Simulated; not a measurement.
ZnS: Ca on a Zn site

All numbers are calculated (PBEsol, no spin polarisation, no spin-orbit coupling; PAW set soft_2, 420 eV, k-mesh 2×2×2 shifted by half a step), not measured.

The relaxed host crystal (Kohn–Sham gap 2.09 eV):

```cif
data_structure
_symmetry_space_group_name_H-M 'P 1'
_symmetry_Int_Tables_number 1
_cell_length_a 3.7874
_cell_length_b 3.7874
_cell_length_c 3.7874
_cell_angle_alpha 60.000
_cell_angle_beta 60.000
_cell_angle_gamma 60.000
_cell_volume 38.41
loop_
_atom_site_label
_atom_site_type_symbol
_atom_site_fract_x
_atom_site_fract_y
_atom_site_fract_z
_atom_site_occupancy
Zn1 Zn 0.00000 0.00000 0.00000 1
S1 S 0.25000 0.25000 0.25000 1
```

Supercell of 32 atoms, rows of the matrix [[1,1,-3],[1,1,1],[1,-3,1]] times the cell vectors; Ca on a Zn site at (0.000, 0.000, 0.000) in fractions of the cell above. Atoms are relaxed at the host's cell.

Distances from the Ca atom (Å), by shell of the perfect crystal:

```
shell  perfect crystal  relaxed, charge 0
  4 S             2.32               2.60
```

```
charge  gap of the cell on the mesh (eV)           carriers
     0                              3.74  none in the bands
```

On this mesh the host's own supercell has a gap of 3.74 eV.

Formation energy of the neutral defect: -1.46 eV, taking atoms from and to the elements' standard states (no corrections for gases), so it belongs to those chemical potentials alone.

A negative value doesn't mean that the atoms enter by themselves: with the elements as reservoirs, compounds of them would form first.

Caveats: semilocal functionals make gaps too small, which shifts levels too; small supercell, so energies and levels can be off by tenths of an eV; the atoms kept the symmetry of the start, so a distorted state could lie lower.

Calcium replaces zinc as an isovalent cation: both are divalent, so the neutral substitution leaves no carriers in the bands. The main response is structural. The four sulfur neighbours move outward, from 2.32 to 2.60 Å, because Ca²⁺ is considerably larger than Zn²⁺ and the surrounding lattice has to take up the misfit. The negative formation energy of -1.46 eV probably reflects the strongly electropositive character of calcium, whose ionic bonding to sulfur gains more energy relative to the elements than zinc's does. Part of that gain is presumably lost to elastic strain and to the tetrahedral site, since calcium prefers the octahedral coordination it has in rock-salt CaS.

The empty Ca 4s and 3d states are expected to lie high, mixing into the conduction band rather than forming a deep level, and the unchanged mesh gap of 3.74 eV is consistent with this. However, that gap is far above the host's 2.09 eV, which suggests that the shifted mesh misses the zone-centre band edges, so a change in the fundamental gap can't be ruled out.

Cost: 4 of the runs behind this (inputs of 2 to 32 atoms) took 0.79 to 25 s of wall time each, on 8 threads of Arm Neoverse V2. Of these: PBEsol cell relaxation (2 atoms), 1.5 s; PBEsol single point (32 atoms), 6.4 s; PBEsol relaxation (32 atoms), 25 s. Launch command: `dft run input.yaml --threads 8 --pin off --max-ram 16384MiB --backend cpu --events-out ev --progress --plain --runs-dir out`. This isn't a like-for-like benchmark. The machines were shared, and the program was a development build.
